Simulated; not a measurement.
**Calculated ³³S NMR of the central transition for SrY₂S₄**

Cell: a Materials Project structure (computed, not necessarily an observed phase).

Space group I-42d (No. 122); a = 8.5481, c = 8.5261 Å.

| site | Wyckoff | site symmetry | x | y | z |
| --- | --- | --- | --- | --- | --- |
| Sr | 4b | -4.. | 0.5000 | 0.0000 | 0.2500 |
| Y | 8d | .2. | 0.1202 | 0.2500 | 0.1250 |
| S | 16e | 1 | 0.0725 | 0.1735 | 0.8156 |

One atom of each set is listed; the run and its k-mesh use a cell of 14 atoms with edges of 7.40, 7.40, 7.40 Å.

Computed with an electronic-structure code: DFT, r2SCAN, plane waves and PAW (field gradients read without the response of the frozen cores, which leaves them typically 4 to 6 % off), scalar-relativistic, 500 eV cutoff, Γ-centred 5×5×5 k-points, Fermi–Dirac smearing 0.02 eV.

³³S has I = 3/2 and Q = -69.40 mb (Pyykkö 2018); at 18.8 T its Larmor frequency is ν₀ = 61.5 MHz. Only the quadrupole interaction is simulated: positions count from each site's isotropic chemical shift, and J coupling is left out, as are shift anisotropy and dipolar coupling, which fast spinning averages.

**Question.** What does the ³³S spectrum (fast magic-angle spinning) show for each site?

**Answer.** 

| site | first shell | C_Q (MHz) | η | P_Q (MHz) | δ_QIS (ppm) | breadth (kHz) |
| --- | --- | --- | --- | --- | --- | --- |
| S | 4 Y at 2.75–3.16 Å, 2 Sr at 2.91–3.13 Å | -4.01 | 0.64 | 4.28 | -121 | 17.2 |

δ_QIS = −(ν_Q²/30ν₀²)[I(I+1) − 3/4](1 + η²/3) × 10⁶ ppm with ν_Q = 3|C_Q|/[2I(2I−1)]; it falls as 1/B₀² in ppm, and the breadth as 1/B₀ in kHz.

The broadest static pattern spans 54 kHz. The table holds for spinning faster than that; slower spinning leaves sidebands.

Without spin–orbit coupling (the program notes it for Sr and Y) the gradients can shift by some per cent, and by up to a factor of two, as the program warns.

The run took 66 s of wall time (64 s of CPU time) and 1.3 GiB at its peak, on 1 thread of Intel Xeon Platinum 8488C (Sapphire Rapids) (x86_64; 16 cores open to the job, memory cap 3.0 GiB, no GPU), a shared host with a load of 0.2 a core.
